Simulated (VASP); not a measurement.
CaSb2:

```
CELL_PARAMETERS angstrom
4.69673 0.00000 0.00000
0.00000 4.27080 0.00000
-2.02930 0.00000 8.76930
ATOMIC_POSITIONS crystal
Ca 0.40929 0.25000 0.28778
Ca 0.59071 0.75000 0.71222
Sb 0.80039 0.25000 0.01947
Sb 0.19961 0.75000 0.98053
Sb 0.04999 0.25000 0.61697
Sb 0.95001 0.75000 0.38303
```

The cell is a database's computed one.

- Program: VASP 6.6.1
- Task: relaxation of cell and atoms
- Functional: PBEsol
- Potentials or basis: VASP PAW PBE potentials, release 64 (Ca_sv, Sb)
- Cutoff: 600 eV
- k mesh: 8 × 8 × 4
- Occupations: gaussian, width 0.03 eV
- Spin: no spin polarisation

At the start: pressure -1.8 GPa; volume 29.32 Å³/atom.

Question: Where does the relaxation end?

Answer: Over 30 steps the energy falls by 23.8 meV/atom and the volume is 27.19 Å³/atom (-7.3 %); space group P2_1/m (No. 11, to 0.05 Å).

The path:
| step | energy change (eV) | largest force (eV/Å) | pressure (GPa) | volume (Å³) |
| --- | --- | --- | --- | --- |
| 1 | 0.0000 | 0.2750 | -1.77 | 175.90 |
| 2 | -0.0549 | 0.4195 | 0.22 | 167.80 |
| 3 | -0.0552 | 0.4321 | 0.37 | 167.24 |
| 4 | -0.0854 | 0.2891 | 0.28 | 166.04 |
| 5 | -0.1102 | 0.1943 | 0.30 | 163.99 |
| 6 | -0.0767 | 0.3289 | 0.91 | 159.84 |
| 7 | -0.1129 | 0.1910 | 0.39 | 163.01 |
| 8 | -0.1261 | 0.1171 | -0.38 | 164.97 |
| 9 | -0.1265 | 0.1076 | -0.53 | 165.39 |
| 10 | -0.1354 | 0.0645 | -0.06 | 163.68 |
| 11 | -0.1357 | 0.0641 | 0.05 | 163.31 |
| 12 | -0.1375 | 0.0445 | 0.03 | 163.31 |
| 13 | -0.1381 | 0.0532 | 0.01 | 163.30 |
| 14 | -0.1391 | 0.0361 | -0.04 | 163.36 |
| 15 | -0.1393 | 0.0335 | -0.08 | 163.40 |
| 16 | -0.1400 | 0.0269 | 0.09 | 162.82 |
| 17 | -0.1401 | 0.0282 | 0.16 | 162.57 |
| 18 | -0.1406 | 0.0283 | 0.14 | 162.63 |
| 19 | -0.1416 | 0.0291 | 0.06 | 162.80 |
| 20 | -0.1420 | 0.0412 | -0.06 | 163.14 |
| 21 | -0.1421 | 0.0325 | -0.03 | 163.05 |
| 22 | -0.1426 | 0.0259 | 0.01 | 162.99 |
| 23 | -0.1428 | 0.0190 | 0.05 | 162.93 |
| 24 | -0.1428 | 0.0183 | 0.05 | 162.93 |
| 25 | -0.1428 | 0.0104 | -0.02 | 163.22 |
| 26 | -0.1428 | 0.0106 | -0.04 | 163.21 |
| 27 | -0.1428 | 0.0121 | -0.02 | 163.15 |
| 28 | -0.1428 | 0.0118 | -0.01 | 163.16 |
| 29 | -0.1428 | 0.0112 | -0.03 | 163.19 |
| 30 | -0.1429 | 0.0058 | 0.00 | 163.14 |

Final structure:
```
CELL_PARAMETERS angstrom
4.60379 0.00000 -0.08982
0.00000 4.23453 0.00000
-2.15257 0.00000 8.41047
ATOMIC_POSITIONS crystal
Ca 0.39476 0.25000 0.29425
Ca 0.60524 0.75000 0.70575
Sb 0.75399 0.25000 0.01281
Sb 0.24601 0.75000 0.98719
Sb 0.06463 0.25000 0.62475
Sb 0.93537 0.75000 0.37525
```

Caveat: the PAW data sets were made with another functional, which shifts forces and pressure a little.

Cost: the PBEsol cell relaxation behind this (6 atoms in its input) took 29 min of wall time on 2 MPI ranks of Intel Xeon 6975P-C (Granite Rapids). Launch command: `mpirun -np 2 vasp_std > vasp.out`. The host was shared, so the time is rough.
